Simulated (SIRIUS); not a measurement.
# InAs (P6_3mc) in SIRIUS: equation of state, part 3 of 3

SIRIUS 7.12.0. The steps go on from the part before.

## 5. Equation of state, PBEsol, 29.10 Å³/atom (volume scaled by 1.02)

sirius.json reads:

```json
{
  "control": {
    "processing_unit": "cpu",
    "std_evp_solver_name": "lapack",
    "gen_evp_solver_name": "lapack",
    "verbosity": 2,
    "print_forces": false,
    "ortho_rf": true,
    "use_second_variation": true,
    "rmt_max": 3.0,
    "num_bands_to_print": 24,
    "save_wf": true
  },
  "parameters": {
    "electronic_structure_method": "full_potential_lapwlo",
    "xc_functionals": ["XC_GGA_X_PBE_SOL", "XC_GGA_C_PBE_SOL"],
    "core_relativity": "dirac",
    "valence_relativity": "iora",
    "num_fv_states": 53,
    "smearing": "fermi_dirac",
    "smearing_width": 0.0018374661,
    "pw_cutoff": 20,
    "gk_cutoff": 3.61,
    "lmax_apw": 10,
    "lmax_rho": 8,
    "lmax_pot": 8,
    "num_mag_dims": 0,
    "auto_rmt": 0,
    "ngridk": [7, 7, 4],
    "shiftk": [0, 0, 0],
    "num_dft_iter": 80,
    "energy_tol": 1e-07,
    "density_tol": 1e-05,
    "use_symmetry": true
  },
  "settings": {"tol_ne": 1e-10},
  "iterative_solver": {"type": "exact"},
  "mixer": {"type": "anderson", "beta": 0.5, "max_history": 8},
  "unit_cell": {
    "lattice_vectors": [[8.2013222775, 0.0, 0.0], [-4.1006611388, 7.1025534368, 0.0], [0.0, 0.0, 13.4845802143]],
    "atom_types": ["As", "In"],
    "atom_files": {"As": "As.json", "In": "In.json"},
    "atoms": {
      "As": [[0.3333333333, 0.6666666667, 0.37491186], [0.6666666667, 0.3333333333, 0.87491186]],
      "In": [[0.3333333333, 0.6666666667, 0.00058814], [0.6666666667, 0.3333333333, 0.50058814]]
    }
  }
}
```

As.json reads:

```json
{
  "name": "arsenic",
  "symbol": "As",
  "number": 33,
  "mass": 74.9216,
  "rmin": 1e-06,
  "rmt": 2.33,
  "nrmt": 800,
  "rinf": 15.07,
  "core": "1s2s2p",
  "valence": [
    {"basis": [{"enu": -0.06, "dme": 0, "n": 0, "auto": 0}, {"enu": -0.06, "dme": 1, "n": 0, "auto": 0}]},
    {"l": 0, "n": 1, "basis": [{"enu": -0.0814, "dme": 0, "n": 0, "auto": 0}]},
    {"l": 1, "n": 2, "basis": [{"enu": 0.04, "dme": 0, "n": 0, "auto": 0}]},
    {"l": 2, "n": 3, "basis": [{"enu": 0.04, "dme": 0, "n": 0, "auto": 0}]},
    {"l": 3, "n": 4, "basis": [{"enu": 0.04, "dme": 0, "n": 0, "auto": 0}]}
  ],
  "lo": [
    {
      "l": 0,
      "basis": [{"enu": -0.0814, "dme": 0, "n": 0, "auto": 0}, {"enu": -0.0814, "dme": 1, "n": 0, "auto": 0}]
    },
    {
      "l": 0,
      "basis": [{"enu": -0.0814, "dme": 1, "n": 0, "auto": 0}, {"enu": -0.0814, "dme": 2, "n": 0, "auto": 0}]
    },
    {
      "l": 0,
      "basis": [{"enu": -6.7108, "dme": 0, "n": 3, "auto": 1}, {"enu": -6.7108, "dme": 1, "n": 3, "auto": 1}]
    },
    {
      "l": 0,
      "basis": [{"enu": -0.0814, "dme": 0, "n": 0, "auto": 0}, {"enu": 2.129, "dme": 0, "n": 0, "auto": 0}]
    },
    {"l": 1, "basis": [{"enu": 0.04, "dme": 0, "n": 0, "auto": 0}, {"enu": 0.04, "dme": 1, "n": 0, "auto": 0}]},
    {
      "l": 1,
      "basis": [{"enu": -4.6609, "dme": 0, "n": 3, "auto": 1}, {"enu": -4.6609, "dme": 1, "n": 3, "auto": 1}]
    },
    {
      "l": 1,
      "basis": [{"enu": -4.6609, "dme": 1, "n": 3, "auto": 1}, {"enu": 0.04, "dme": 0, "n": 0, "auto": 0}]
    },
    {"l": 1, "basis": [{"enu": 0.04, "dme": 0, "n": 0, "auto": 0}, {"enu": 3.4293, "dme": 0, "n": 0, "auto": 0}]},
    {"l": 2, "basis": [{"enu": 0.04, "dme": 0, "n": 0, "auto": 0}, {"enu": 0.04, "dme": 1, "n": 0, "auto": 0}]},
    {
      "l": 2,
      "basis": [{"enu": -1.2685, "dme": 0, "n": 3, "auto": 1}, {"enu": -1.2685, "dme": 1, "n": 3, "auto": 1}]
    },
    {
      "l": 2,
      "basis": [{"enu": -1.2685, "dme": 1, "n": 3, "auto": 1}, {"enu": 0.04, "dme": 0, "n": 0, "auto": 0}]
    },
    {"l": 2, "basis": [{"enu": 0.04, "dme": 0, "n": 0, "auto": 0}, {"enu": 3.8713, "dme": 0, "n": 0, "auto": 0}]},
    {"l": 3, "basis": [{"enu": 0.04, "dme": 0, "n": 0, "auto": 0}, {"enu": 0.04, "dme": 1, "n": 0, "auto": 0}]},
    {"l": 3, "basis": [{"enu": 0.04, "dme": 0, "n": 0, "auto": 0}, {"enu": 3.2451, "dme": 0, "n": 0, "auto": 0}]}
  ],
  "free_atom": [... radial grid and density of the free atom, the start of the SCF ...]
}
```

In.json reads:

```json
{
  "name": "indium",
  "symbol": "In",
  "number": 49,
  "mass": 114.818,
  "rmin": 1e-06,
  "rmt": 2.48,
  "nrmt": 800,
  "rinf": 19.56,
  "core": "1s2s2p3s3p3d",
  "valence": [
    {"basis": [{"enu": -0.06, "dme": 0, "n": 0, "auto": 0}, {"enu": -0.06, "dme": 1, "n": 0, "auto": 0}]},
    {"l": 0, "n": 1, "basis": [{"enu": -0.0158, "dme": 0, "n": 0, "auto": 0}]},
    {"l": 1, "n": 2, "basis": [{"enu": 0.04, "dme": 0, "n": 0, "auto": 0}]},
    {"l": 2, "n": 3, "basis": [{"enu": 0.04, "dme": 0, "n": 0, "auto": 0}]},
    {"l": 3, "n": 4, "basis": [{"enu": 0.04, "dme": 0, "n": 0, "auto": 0}]}
  ],
  "lo": [
    {
      "l": 0,
      "basis": [{"enu": -0.0158, "dme": 0, "n": 0, "auto": 0}, {"enu": -0.0158, "dme": 1, "n": 0, "auto": 0}]
    },
    {
      "l": 0,
      "basis": [{"enu": -4.2373, "dme": 0, "n": 4, "auto": 1}, {"enu": -4.2373, "dme": 1, "n": 4, "auto": 1}]
    },
    {
      "l": 0,
      "basis": [{"enu": -4.2373, "dme": 1, "n": 4, "auto": 1}, {"enu": -0.0158, "dme": 0, "n": 0, "auto": 0}]
    },
    {
      "l": 0,
      "basis": [{"enu": -0.0158, "dme": 0, "n": 0, "auto": 0}, {"enu": 2.5856, "dme": 0, "n": 0, "auto": 0}]
    },
    {"l": 1, "basis": [{"enu": 0.04, "dme": 0, "n": 0, "auto": 0}, {"enu": 0.04, "dme": 1, "n": 0, "auto": 0}]},
    {
      "l": 1,
      "basis": [{"enu": -2.7247, "dme": 0, "n": 4, "auto": 1}, {"enu": -2.7247, "dme": 1, "n": 4, "auto": 1}]
    },
    {
      "l": 1,
      "basis": [{"enu": -2.7247, "dme": 1, "n": 4, "auto": 1}, {"enu": 0.04, "dme": 0, "n": 0, "auto": 0}]
    },
    {"l": 1, "basis": [{"enu": 0.04, "dme": 0, "n": 0, "auto": 0}, {"enu": 3.0317, "dme": 0, "n": 0, "auto": 0}]},
    {"l": 2, "basis": [{"enu": 0.04, "dme": 0, "n": 0, "auto": 0}, {"enu": 0.04, "dme": 1, "n": 0, "auto": 0}]},
    {
      "l": 2,
      "basis": [{"enu": -0.5503, "dme": 0, "n": 4, "auto": 1}, {"enu": -0.5503, "dme": 1, "n": 4, "auto": 1}]
    },
    {
      "l": 2,
      "basis": [{"enu": -0.5503, "dme": 1, "n": 4, "auto": 1}, {"enu": 0.04, "dme": 0, "n": 0, "auto": 0}]
    },
    {"l": 2, "basis": [{"enu": 0.04, "dme": 0, "n": 0, "auto": 0}, {"enu": 3.4219, "dme": 0, "n": 0, "auto": 0}]},
    {"l": 3, "basis": [{"enu": 0.04, "dme": 0, "n": 0, "auto": 0}, {"enu": 0.04, "dme": 1, "n": 0, "auto": 0}]},
    {"l": 3, "basis": [{"enu": 0.04, "dme": 0, "n": 0, "auto": 0}, {"enu": 2.8691, "dme": 0, "n": 0, "auto": 0}]}
  ],
  "free_atom": [... radial grid and density of the free atom, the start of the SCF ...]
}
```

sirius_start.json reads:

```json
{
  "control": {
    "processing_unit": "cpu",
    "std_evp_solver_name": "lapack",
    "gen_evp_solver_name": "lapack",
    "verbosity": 1,
    "print_forces": false,
    "ortho_rf": true,
    "use_second_variation": true,
    "rmt_max": 3.0,
    "num_bands_to_print": 24,
    "save_wf": false
  },
  "parameters": {
    "electronic_structure_method": "full_potential_lapwlo",
    "xc_functionals": ["XC_LDA_X", "XC_LDA_C_PW"],
    "core_relativity": "dirac",
    "valence_relativity": "iora",
    "num_fv_states": 53,
    "smearing": "fermi_dirac",
    "smearing_width": 0.0055123983,
    "pw_cutoff": 20,
    "gk_cutoff": 2.88,
    "lmax_apw": 10,
    "lmax_rho": 8,
    "lmax_pot": 8,
    "num_mag_dims": 0,
    "auto_rmt": 0,
    "ngridk": [3, 3, 2],
    "shiftk": [0, 0, 0],
    "num_dft_iter": 30,
    "energy_tol": 0.01,
    "density_tol": 0.05,
    "use_symmetry": true
  },
  "settings": {"tol_ne": 1e-10},
  "iterative_solver": {"type": "exact"},
  "mixer": {"type": "anderson", "beta": 0.5, "max_history": 8},
  "unit_cell": {
    "lattice_vectors": [[8.2013222775, 0.0, 0.0], [-4.1006611388, 7.1025534368, 0.0], [0.0, 0.0, 13.4845802143]],
    "atom_types": ["As", "In"],
    "atom_files": {"As": "As.json", "In": "In.json"},
    "atoms": {
      "As": [[0.3333333333, 0.6666666667, 0.37491186], [0.6666666667, 0.3333333333, 0.87491186]],
      "In": [[0.3333333333, 0.6666666667, 0.00058814], [0.6666666667, 0.3333333333, 0.50058814]]
    }
  }
}
```

Run with:

```console
$ OMP_NUM_THREADS=1 sirius.scf --input=sirius_start.json --output=start.json
$ OMP_NUM_THREADS=1 sirius.scf --input=sirius.json --output=output.json --task=1
```

It took 4.2 min on 1 thread of Arm Neoverse V1, shared host; peak memory 0.88 GiB.

It converged, with:

```
Free energy                                       : -443007.3468 eV
Band gap on the k mesh                            : none (metal or under the smearing width)
All electrons inside the program's atomic spheres : In 47.11; As 31.31 (radii As 2.33, In 2.48 bohr)
```

## 6. Equation of state, PBEsol, 29.67 Å³/atom (volume scaled by 1.04)

sirius.json: that of step 5 with these lines changed.

```diff
@@ -39,3 +39,3 @@
   "unit_cell": {
-    "lattice_vectors": [[8.2013222775, 0.0, 0.0], [-4.1006611388, 7.1025534368, 0.0], [0.0, 0.0, 13.4845802143]],
+    "lattice_vectors": [[8.2545791092, 0.0, 0.0], [-4.1272895546, 7.1486752061, 0.0], [0.0, 0.0, 13.572144877]],
     "atom_types": ["As", "In"],
```

As.json is that of step 5.

In.json is that of step 5.

sirius_start.json: that of step 5 with these lines changed.

```diff
@@ -39,3 +39,3 @@
   "unit_cell": {
-    "lattice_vectors": [[8.2013222775, 0.0, 0.0], [-4.1006611388, 7.1025534368, 0.0], [0.0, 0.0, 13.4845802143]],
+    "lattice_vectors": [[8.2545791092, 0.0, 0.0], [-4.1272895546, 7.1486752061, 0.0], [0.0, 0.0, 13.572144877]],
     "atom_types": ["As", "In"],
```

Potentials or basis: all-electron FP-LAPW, apw+lo standard.

Run with:

```console
$ OMP_NUM_THREADS=1 sirius.scf --input=sirius_start.json --output=start.json
$ OMP_NUM_THREADS=1 sirius.scf --input=sirius.json --output=output.json --task=1
```

Wall time 4.3 min (1 thread of Arm Neoverse V1, shared host); peak memory 0.89 GiB.

Results (log left out):

```yaml
Free_energy: -443007.3179 eV
Band_gap_on_the_k_mesh: none (metal or under the smearing width)
All_electrons_inside_the_program's_atomic_spheres: In 47.10; As 31.29 (radii As 2.33, In 2.48 bohr)
```

## 7. Equation of state, PBEsol, 30.24 Å³/atom (volume scaled by 1.06)

sirius.json: that of step 6 with these lines changed.

```diff
@@ -39,3 +39,3 @@
   "unit_cell": {
-    "lattice_vectors": [[8.2545791092, 0.0, 0.0], [-4.1272895546, 7.1486752061, 0.0], [0.0, 0.0, 13.572144877]],
+    "lattice_vectors": [[8.3071574638, 0.0, 0.0], [-4.1535787321, 7.1942093969, 0.0], [0.0, 0.0, 13.6585939906]],
     "atom_types": ["As", "In"],
```

As.json reads:

```json
{
  "name": "arsenic",
  "symbol": "As",
  "number": 33,
  "mass": 74.9216,
  "rmin": 1e-06,
  "rmt": 2.33,
  "nrmt": 800,
  "rinf": 15.07,
  "core": "1s2s2p",
  "valence": [
    {"basis": [{"enu": -0.07, "dme": 0, "n": 0, "auto": 0}, {"enu": -0.07, "dme": 1, "n": 0, "auto": 0}]},
    {"l": 0, "n": 1, "basis": [{"enu": -0.0914, "dme": 0, "n": 0, "auto": 0}]},
    {"l": 1, "n": 2, "basis": [{"enu": 0.03, "dme": 0, "n": 0, "auto": 0}]},
    {"l": 2, "n": 3, "basis": [{"enu": 0.03, "dme": 0, "n": 0, "auto": 0}]},
    {"l": 3, "n": 4, "basis": [{"enu": 0.03, "dme": 0, "n": 0, "auto": 0}]}
  ],
  "lo": [
    {
      "l": 0,
      "basis": [{"enu": -0.0914, "dme": 0, "n": 0, "auto": 0}, {"enu": -0.0914, "dme": 1, "n": 0, "auto": 0}]
    },
    {
      "l": 0,
      "basis": [{"enu": -0.0914, "dme": 1, "n": 0, "auto": 0}, {"enu": -0.0914, "dme": 2, "n": 0, "auto": 0}]
    },
    {
      "l": 0,
      "basis": [{"enu": -6.7208, "dme": 0, "n": 3, "auto": 1}, {"enu": -6.7208, "dme": 1, "n": 3, "auto": 1}]
    },
    {
      "l": 0,
      "basis": [{"enu": -0.0914, "dme": 0, "n": 0, "auto": 0}, {"enu": 2.119, "dme": 0, "n": 0, "auto": 0}]
    },
    {"l": 1, "basis": [{"enu": 0.03, "dme": 0, "n": 0, "auto": 0}, {"enu": 0.03, "dme": 1, "n": 0, "auto": 0}]},
    {
      "l": 1,
      "basis": [{"enu": -4.6709, "dme": 0, "n": 3, "auto": 1}, {"enu": -4.6709, "dme": 1, "n": 3, "auto": 1}]
    },
    {
      "l": 1,
      "basis": [{"enu": -4.6709, "dme": 1, "n": 3, "auto": 1}, {"enu": 0.03, "dme": 0, "n": 0, "auto": 0}]
    },
    {"l": 1, "basis": [{"enu": 0.03, "dme": 0, "n": 0, "auto": 0}, {"enu": 3.4193, "dme": 0, "n": 0, "auto": 0}]},
    {"l": 2, "basis": [{"enu": 0.03, "dme": 0, "n": 0, "auto": 0}, {"enu": 0.03, "dme": 1, "n": 0, "auto": 0}]},
    {
      "l": 2,
      "basis": [{"enu": -1.2785, "dme": 0, "n": 3, "auto": 1}, {"enu": -1.2785, "dme": 1, "n": 3, "auto": 1}]
    },
    {
      "l": 2,
      "basis": [{"enu": -1.2785, "dme": 1, "n": 3, "auto": 1}, {"enu": 0.03, "dme": 0, "n": 0, "auto": 0}]
    },
    {"l": 2, "basis": [{"enu": 0.03, "dme": 0, "n": 0, "auto": 0}, {"enu": 3.8613, "dme": 0, "n": 0, "auto": 0}]},
    {"l": 3, "basis": [{"enu": 0.03, "dme": 0, "n": 0, "auto": 0}, {"enu": 0.03, "dme": 1, "n": 0, "auto": 0}]},
    {"l": 3, "basis": [{"enu": 0.03, "dme": 0, "n": 0, "auto": 0}, {"enu": 3.2351, "dme": 0, "n": 0, "auto": 0}]}
  ],
  "free_atom": [... radial grid and density of the free atom, the start of the SCF ...]
}
```

In.json reads:

```json
{
  "name": "indium",
  "symbol": "In",
  "number": 49,
  "mass": 114.818,
  "rmin": 1e-06,
  "rmt": 2.48,
  "nrmt": 800,
  "rinf": 19.56,
  "core": "1s2s2p3s3p3d",
  "valence": [
    {"basis": [{"enu": -0.07, "dme": 0, "n": 0, "auto": 0}, {"enu": -0.07, "dme": 1, "n": 0, "auto": 0}]},
    {"l": 0, "n": 1, "basis": [{"enu": -0.0258, "dme": 0, "n": 0, "auto": 0}]},
    {"l": 1, "n": 2, "basis": [{"enu": 0.03, "dme": 0, "n": 0, "auto": 0}]},
    {"l": 2, "n": 3, "basis": [{"enu": 0.03, "dme": 0, "n": 0, "auto": 0}]},
    {"l": 3, "n": 4, "basis": [{"enu": 0.03, "dme": 0, "n": 0, "auto": 0}]}
  ],
  "lo": [
    {
      "l": 0,
      "basis": [{"enu": -0.0258, "dme": 0, "n": 0, "auto": 0}, {"enu": -0.0258, "dme": 1, "n": 0, "auto": 0}]
    },
    {
      "l": 0,
      "basis": [{"enu": -4.2473, "dme": 0, "n": 4, "auto": 1}, {"enu": -4.2473, "dme": 1, "n": 4, "auto": 1}]
    },
    {
      "l": 0,
      "basis": [{"enu": -4.2473, "dme": 1, "n": 4, "auto": 1}, {"enu": -0.0258, "dme": 0, "n": 0, "auto": 0}]
    },
    {
      "l": 0,
      "basis": [{"enu": -0.0258, "dme": 0, "n": 0, "auto": 0}, {"enu": 2.5756, "dme": 0, "n": 0, "auto": 0}]
    },
    {"l": 1, "basis": [{"enu": 0.03, "dme": 0, "n": 0, "auto": 0}, {"enu": 0.03, "dme": 1, "n": 0, "auto": 0}]},
    {
      "l": 1,
      "basis": [{"enu": -2.7347, "dme": 0, "n": 4, "auto": 1}, {"enu": -2.7347, "dme": 1, "n": 4, "auto": 1}]
    },
    {
      "l": 1,
      "basis": [{"enu": -2.7347, "dme": 1, "n": 4, "auto": 1}, {"enu": 0.03, "dme": 0, "n": 0, "auto": 0}]
    },
    {"l": 1, "basis": [{"enu": 0.03, "dme": 0, "n": 0, "auto": 0}, {"enu": 3.0217, "dme": 0, "n": 0, "auto": 0}]},
    {"l": 2, "basis": [{"enu": 0.03, "dme": 0, "n": 0, "auto": 0}, {"enu": 0.03, "dme": 1, "n": 0, "auto": 0}]},
    {
      "l": 2,
      "basis": [{"enu": -0.5603, "dme": 0, "n": 4, "auto": 1}, {"enu": -0.5603, "dme": 1, "n": 4, "auto": 1}]
    },
    {
      "l": 2,
      "basis": [{"enu": -0.5603, "dme": 1, "n": 4, "auto": 1}, {"enu": 0.03, "dme": 0, "n": 0, "auto": 0}]
    },
    {"l": 2, "basis": [{"enu": 0.03, "dme": 0, "n": 0, "auto": 0}, {"enu": 3.4119, "dme": 0, "n": 0, "auto": 0}]},
    {"l": 3, "basis": [{"enu": 0.03, "dme": 0, "n": 0, "auto": 0}, {"enu": 0.03, "dme": 1, "n": 0, "auto": 0}]},
    {"l": 3, "basis": [{"enu": 0.03, "dme": 0, "n": 0, "auto": 0}, {"enu": 2.8591, "dme": 0, "n": 0, "auto": 0}]}
  ],
  "free_atom": [... radial grid and density of the free atom, the start of the SCF ...]
}
```

sirius_start.json: that of step 6 with these lines changed.

```diff
@@ -39,3 +39,3 @@
   "unit_cell": {
-    "lattice_vectors": [[8.2545791092, 0.0, 0.0], [-4.1272895546, 7.1486752061, 0.0], [0.0, 0.0, 13.572144877]],
+    "lattice_vectors": [[8.3071574638, 0.0, 0.0], [-4.1535787321, 7.1942093969, 0.0], [0.0, 0.0, 13.6585939906]],
     "atom_types": ["As", "In"],
```

Run with:

```console
$ OMP_NUM_THREADS=1 sirius.scf --input=sirius_start.json --output=start.json
$ OMP_NUM_THREADS=1 sirius.scf --input=sirius.json --output=output.json --task=1
```

Wall time 4.4 min (1 thread of Arm Neoverse V1, shared host); peak memory 0.91 GiB.

The run converged. Its results:

| Property | Result |
| --- | --- |
| Free energy | -443007.2757 eV |
| Band gap on the k mesh | none (metal or under the smearing width) |
| All electrons inside the program's atomic spheres | In 47.08; As 31.28 (radii As 2.33, In 2.48 bohr) |

## 8. Equation of state, PBEsol

Potentials or basis: all-electron FP-LAPW, apw+lo standard.

No new run: the results of the series are fitted here.

Results:

- Equilibrium volume: 28.18 Å³/atom
- Bulk modulus at fixed shape and positions: 56 GPa
- Pressure derivative of the bulk modulus: 5.3 (rough: it moves with the points fitted)

Energy against volume, from the lowest point:
```tsv
volume (Å³/atom)	energy (meV/atom)
26.817	12.53
27.387	3.83
27.958	0.00
28.529	0.50
29.099	4.72
29.670	11.95
30.240	22.50
```

Caveat: the cell was scaled at fixed shape and fractional positions, which overstates the stiffness of a crystal with free parameters, most of all of layers and chains.
